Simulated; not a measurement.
## NMR crystallography of TiH2SO6: given against relaxed positions

Start: an entry of the Crystallography Open Database (COD; perhaps a calculated or model structure).

```cif
data_TiH2SO6
_symmetry_space_group_name_H-M 'P2_12_12_1'
_symmetry_Int_Tables_number 19
_cell_length_a 5.1330
_cell_length_b 8.6140
_cell_length_c 9.8180
_cell_angle_alpha 90.000
_cell_angle_beta 90.000
_cell_angle_gamma 90.000
loop_
_atom_site_label
_atom_site_type_symbol
_atom_site_symmetry_multiplicity
_atom_site_Wyckoff_symbol
_atom_site_fract_x
_atom_site_fract_y
_atom_site_fract_z
Ti Ti 4 a 0.2266 0.7095 0.3743
H5 H 4 a 0.8310 0.9300 0.0220
H9 H 4 a 0.6040 0.9220 0.0370
S S 4 a 0.7601 0.5865 0.1739
O17 O 4 a 0.9689 0.7381 0.4779
O21 O 4 a 0.7171 0.6136 0.0295
O25 O 4 a 0.2581 0.9179 0.2922
O29 O 4 a 0.5718 0.6678 0.2585
O33 O 4 a 0.0280 0.6391 0.2091
O37 O 4 a 0.7380 0.9776 0.0768
```

One atom of each set is listed.

Computed with an electronic-structure code: DFT, PBE, plane waves and PAW, scalar-relativistic, 420 eV cutoff, Γ-centred 5×3×3 k-points, Fermi–Dirac smearing 0.02 eV.

The largest force at the start is 13 eV/Å. Relaxing the ions at fixed cell moves them by 0.333 Å at most (atom 5, H) and 0.124 Å rms.

```csv
site,moved (Å),first shell before,first shell after,V_zz before (10²¹ V/m²),η before
Ti,0.084,6 O at 1.69–2.14 Å,6 O at 1.75–2.10 Å,-5.82,0.60
H5,0.333,1 O at 0.83 Å,1 O at 0.99 Å,11.12,0.08
H9,0.169,1 O at 0.92 Å,1 O at 0.98 Å,5.65,0.12
S,0.030,4 O at 1.45–1.49 Å,4 O at 1.47–1.51 Å,-2.85,0.55
O17,0.051,"2 Ti at 1.69–1.96 Å, angle 167°","2 Ti at 1.75–1.86 Å, angle 161°",-1.44,0.74
O21,0.025,1 S at 1.45 Å,1 S at 1.47 Å; also 1 H at 1.81 Å,12.08,0.10
O25,0.033,"1 S at 1.49 Å, 1 Ti at 1.97 Å, angle 142°","1 S at 1.51 Å, 1 Ti at 1.96 Å, angle 141°",13.42,0.10
O29,0.017,"1 S at 1.45 Å, 1 Ti at 2.14 Å, angle 159°","1 S at 1.48 Å, 1 Ti at 2.10 Å, angle 161°",13.31,0.05
O33,0.043,"1 S at 1.49 Å, 1 Ti at 2.01 Å, angle 138°","1 S at 1.49 Å, 1 Ti at 2.07 Å, angle 138°",13.22,0.08
O37,0.027,"2 H at 0.83–0.92 Å, 1 Ti at 2.06 Å","2 H at 0.98–0.99 Å, 1 Ti at 2.08 Å",-13.18,0.28
```

(1) What are V_zz and η after the relaxation?

Results:

(1) 

```
site  V_zz after  η after  change of V_zz
  Ti        3.98     0.72               –
  H5        3.20     0.13           -7.92
  H9        3.55     0.11           -2.10
   S       -2.34     0.56           +0.51
 O17       -2.20     0.34           -0.76
 O21       12.87     0.18           +0.79
 O25       13.94     0.10           +0.52
 O29       14.10     0.03           +0.79
 O33       14.01     0.08           +0.79
 O37      -14.49     0.64           -1.31
```

The largest change of V_zz along a kept axis is on H5, from 11.12 to 3.20. In per cent, |V_zz| changes by -71 to -37 on H, -18 on S, +4 to +52 on O (all sites that start above 0.5, bar those whose gradient vanishes or changes sign or whose main axis turns by over 40°). Where |V_zz| stays above 0.1 and the axes keep their order, η moves most on O17, from 0.74 to 0.34. On Ti the largest principal value lies along another axis in the second run, so the two V_zz can't be compared directly. The bonds to hydrogen get longer (H–O from 0.83 to 0.99 Å), and the gradient at hydrogen falls steeply with it. Forces this large mark an entry whose positions are poorly determined or wrongly transcribed.

The lattice is static: at room temperature water may turn and average the couplings of its hydrogen. The entry's hydrogen positions were far off; the other atoms hardly move on relaxation.

Timing: of two timed runs behind this (inputs of 40 atoms), the shorter took 91 s of wall time and the longer 11 min, on one thread of Intel Xeon Platinum 8488C (Sapphire Rapids). Launch command: `dft run input.yaml --threads 1 --pin off --max-ram 3072MiB --backend cpu --events-out ev --progress --plain --runs-dir out`. The hosts were shared, and the program was a development build.
